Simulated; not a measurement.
## Mg2Ge: the effect of functional

The system is Mg2Ge.

```
CELL_PARAMETERS angstrom
0.00000 3.14590 3.14590
3.14590 0.00000 3.14590
3.14590 3.14590 0.00000
ATOMIC_POSITIONS crystal
Ge 0.00000 0.00000 0.00000
Mg 0.75000 0.75000 0.75000
Mg 0.25000 0.25000 0.25000
```

The cell isn't the ideal one: volume scaled by 0.96.

Alike in all runs:

| Property | Result |
| --- | --- |
| Program | unnamed code |
| Task | single point |
| Potentials or basis | built-in PAW |
| k mesh | 7 × 7 × 7 |
| Occupations | fermi-dirac, width 0.05 eV |
| Spin | no spin polarisation |

```csv
functional,cutoff,gap on the mesh (eV),pressure (GPa)
r2SCAN,500 eV (not typed: the program's choice for these potentials),?,?
LDA,420 eV (not typed: the program's choice for these potentials),0.24,-0.2
PBEsol,420 eV (not typed: the program's choice for these potentials),0.19,1.9
```

What does the run with functional r2SCAN give?

gap on the mesh 0.55 eV; pressure 2.1 GPa.

Caveats: odd divisions of the mesh miss points on the zone boundary, where band edges often lie, so the gap on the mesh can be too wide; the PAW data sets come from PBE, with cores solved anew for the run's functional, which leaves a small shift of forces and pressure.

A k mesh can miss the band edges.

Runs at the PBE level aren't shown here.

Wall-clock times with 3 atoms in the input: PBEsol single point, 1.6 s; LDA single point, 2 s; r2SCAN single point, 4.3 s. They ran on 2 threads of Arm Neoverse N1. Launch command: `dft run input.yaml --threads 2 --pin off --max-ram 5632MiB --backend cpu --events-out ev --progress --plain --runs-dir out`. This isn't a like-for-like benchmark. The hosts were shared, so the times are rough. The program was a development build.
